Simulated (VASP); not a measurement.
CsAu:

```xyz
2
Lattice="4.2829 0.0000 0.0000 0.0000 4.2829 0.0000 0.0000 0.0000 4.2829" Properties=species:S:1:pos:R:3 pbc="T T T"
Cs    0.0000    0.0000    0.0000
Au    2.1414    2.1414    2.1414
```

The cell comes from a database or a generator and needn't be the stable form of this composition.

| Property | Result |
| --- | --- |
| Program | VASP 6.6.1 |
| Task | relaxation of cell and atoms |
| Functional | PBE |
| Potentials or basis | VASP PAW PBE potentials, release 64 (Cs_sv, Au) |
| Cutoff | 600 eV |
| k mesh | 6 × 6 × 6 |
| Occupations | gaussian, width 0.02 eV |
| Spin | no spin polarisation |

At the start: pressure 0.8 GPa; volume 39.28 Å³/atom.

Problem. Where does the relaxation end?

Solution. Over 4 steps the energy falls by 6.3 meV/atom and the volume is 41.99 Å³/atom (+6.9 %); space group Pm-3m (No. 221, to 0.05 Å).

Step by step:
| step | energy change (eV) | largest force (eV/Å) | pressure (GPa) | volume (Å³) |
| --- | --- | --- | --- | --- |
| 1 | 0.0000 | 0.0000 | 0.80 | 78.56 |
| 2 | -0.0086 | 0.0000 | 0.43 | 80.82 |
| 3 | -0.0121 | 0.0000 | -0.14 | 85.05 |
| 4 | -0.0126 | 0.0000 | -0.01 | 83.98 |

Final structure:
```
CELL_PARAMETERS angstrom
4.37917 0.00000 0.00000
0.00000 4.37917 0.00000
0.00000 0.00000 4.37917
ATOMIC_POSITIONS crystal
Cs 0.00000 0.00000 0.00000
Au 0.50000 0.50000 0.50000
```

Timing: the PBE cell relaxation behind this (2 atoms in its input) needed 46 s (wall time) on one MPI rank of Intel Xeon Platinum 8559C (Emerald Rapids). Launch command: `mpirun -np 1 vasp_std > vasp.out`. The host was shared with other jobs.
